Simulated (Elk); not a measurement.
# A series in radius times cutoff on ZnS

Results calculated with Elk 11.2.3 patched, not measured. All-electron APW+lo DFT of a crystal at fixed atoms; convergence with one numerical setting: free energy less that at the reference value of the setting, and other results at the setting.

Structure of every row (space group F-43m, No. 216):
```
cell vectors (Å)
   0.0000     2.7046     2.7046
   2.7046     0.0000     2.7046
   2.7046     2.7046     0.0000
atoms (fractions of the cell vectors)
Zn  0.00000  0.00000  0.00000
S   0.75000  0.75000  0.75000
```

Settings of every row: method all-electron APW+lo; functional PBE; relativity scalar; k mesh 9x9x9; filling fermi-dirac; smearing width 0.0272 eV; density cutoff 16 1/bohr; wave l max 10; potential l max 7; inner l max 3; radial mesh scale 2; empty states per atom 8; radial step 4; loop limit 120; potential tolerance 1e-06 hartree; point nuclei yes; added local orbitals none; energy tolerance 1e-05 hartree; reference radius times cutoff 10.

Atom:
```
element  start moment (sign of the seed field)  sphere radius (Å)
     Zn                                      0             1.1219
      S                                      0             1.0266
```

Limits: convergence sweep; stock basis, no local orbital for empty d or f shells.

```
row  radius times cutoff  energy less reference (meV/atom)
  1                  5.5                              1027
  2                    7                               126
  3                  7.5                                 ?
  4                    9                                 5
  5                   10                                 0
```

Question: what energy less reference should row 3 give?

Worked fit of energy less reference. Measure energy less reference from the row at the highest cutoff, 0 meV/atom, and take the logarithm of what remains: 5.5 → 6.93, 7 → 4.84, 9 → 1.61. A straight line through these is ln|rest| = 15.399 − 1.526 × cutoff, so the rest falls by a factor of e every 0.655 ; from 3 rows that is a rough guide, not a law, and the row at the highest cutoff isn't the limit itself. At 7.5  the line gives ln|rest| = 3.954, a rest of 52 meV/atom, and so 0 + 52 = 52 meV/atom.

The calculation gave 59 meV/atom. The fit lies 7 meV/atom (12 % of the value, 0.68 % of the column's range) below it; its largest miss of a shown row is 76 meV/atom.

Timing: 5 timed runs behind this (inputs of 2 atoms) took 29 s to 2.8 min of wall time each (median 48 s), on one thread of various Arm Neoverse and Intel Xeon processors (where recorded). Launch command of the longest: `OMP_NUM_THREADS=1 elk`. Some hosts were shared, so the times are rough.
